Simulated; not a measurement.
Random displacements in ZnSe

Method: DFT r2SCAN, scalar-relativistic, plane waves, PAW. The runs took a 500 eV cutoff, a Γ-centred 6×6×6 mesh and Gaussian smearing (0.05 eV). No spin polarisation. Energies are free energies at this smearing, counted from the undisturbed cell; pressure is positive in compression.

Reference structure (as given, not relaxed at this level):

```
CELL_PARAMETERS angstrom
5.66760 0.00000 0.00000
0.00000 -5.66760 0.00000
0.00000 0.00000 -5.66760
ATOMIC_POSITIONS crystal
Zn 0.00000 0.50000 0.50000
Zn 0.50000 0.00000 0.50000
Zn 0.50000 0.50000 0.00000
Zn 0.00000 0.00000 0.00000
Se 0.75000 0.75000 0.75000
Se 0.25000 0.25000 0.75000
Se 0.25000 0.75000 0.25000
Se 0.75000 0.25000 0.25000
```

The atoms are displaced (Å, in the unstrained cell):

```tsv
atom	ux	uy	uz
Zn1	-0.020	-0.088	-0.095
Zn2	0.021	0.119	0.192
Zn3	-0.004	0.182	-0.163
Zn4	-0.008	0.127	0.122
Se5	-0.134	-0.239	0.054
Se6	0.134	-0.124	0.005
Se7	0.148	-0.142	-0.179
Se8	-0.138	0.164	0.064
```

Strain (Voigt, engineering shear): (-0.0100, -0.0361, 0.0049, -0.0137, 0.0245, 0.0231).

Task: What are the energy change, the stress and the forces?

Result: ΔE = 354.6 meV/atom; stress (xx, yy, zz, yz, xz, xy; compression positive) (10.24, 8.63, 8.61, 2.71, -8.80, -6.45) GPa; gap on the mesh 1.84 eV.
```tsv
atom	Fx (eV/Å)	Fy	Fz
Zn1	-0.24	0.10	0.13
Zn2	3.14	-4.44	-4.21
Zn3	-0.36	-2.02	0.28
Zn4	1.40	-1.15	-0.89
Se5	0.52	2.60	-0.61
Se6	-1.50	0.95	0.74
Se7	-6.07	5.04	4.99
Se8	3.12	-1.08	-0.45
```

Cost: 1 run of about 2.1 core-minutes, on Intel Xeon 6975P-C (Granite Rapids) (shared hosts).